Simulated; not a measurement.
**FePO₄: Electric field gradients**

The cell is a refined structure from the COD, its atoms then relaxed with PBE in this cell.

Space group P3_121 (No. 152); a = 5.0270, c = 11.2340 Å, γ = 120.00°.

| site | Wyckoff | site symmetry | x | y | z |
| --- | --- | --- | --- | --- | --- |
| Fe | 3a | .2. | 0.4529 | 0.0000 | 0.3333 |
| P | 3b | .2. | 0.4512 | 0.0000 | 0.8333 |
| O7 | 6c | 1 | 0.4134 | 0.3243 | 0.3934 |
| O13 | 6c | 1 | 0.4053 | 0.2699 | 0.8716 |

One atom of each set is listed.

All values are calculated (DFT, LDA, plane waves and PAW, scalar-relativistic, collinear spin, 420 eV cutoff, Γ-centred 6×6×2 k-points, Fermi–Dirac smearing 0.02 eV), not measured. Start moments as typed (μB): 5 on each Fe, none on the rest. The program fits them to the shells of the files, so those used differ somewhat.

V_zz is the principal component of the electric field gradient with the largest magnitude, η = (V_xx − V_yy)/V_zz and C_Q = eQV_zz/h.

O-17: I = 5/2, Q = -25.58 mb. Q values from Pyykkö, Mol. Phys. 116, 1328 (2018).

Problem. What field gradients does the calculation give at each kind of site?

Solution. 

```tsv
site	atoms	first shell	V_zz (10²¹ V/m²)	η	C_Q (MHz)
Fe	3	4 O at 1.86–1.88 Å	2.56	0.22	–
P	3	4 O at 1.55 Å	-0.35	0.02	–
O7	6	1 P at 1.55 Å, 1 Fe at 1.86 Å, angle 136°	9.12	0.22	-5.64
O13	6	1 P at 1.55 Å, 1 Fe at 1.88 Å, angle 134°	9.03	0.22	-5.59
```

At O7 and O13 V_zz points along the shorter of its two bonds, to P (within 12°) in each case.

Fe, P have no stable isotope with a ground-state quadrupole moment in the table, so no C_Q is given.

At this cell the LDA pressure is -6 GPa, so with LDA the cell would shrink if it were relaxed. The largest force is 0.5 eV/Å, so the atoms aren't at the calculated equilibrium and relaxing them would move these values. Runs of this kind can end above the lowest electronic state. The program didn't check the stability of this electronic state in full, so a lower one may lie near. Measured FePO4 orders antiferromagnetically, but in this run all moments are parallel, as the start or the cell imposes: fields and spin densities carried over to other atoms belong to this order alone, and gaps, moments and gradients can differ too.

The run took 19 s of wall time (67 s of CPU time) and 1.1 GiB at its peak, on 4 threads of AMD EPYC 9R14 (Zen 4) (x86_64; 16 cores open to the job, memory cap 8.0 GiB, no GPU), a shared host with a load of 0.1 a core.
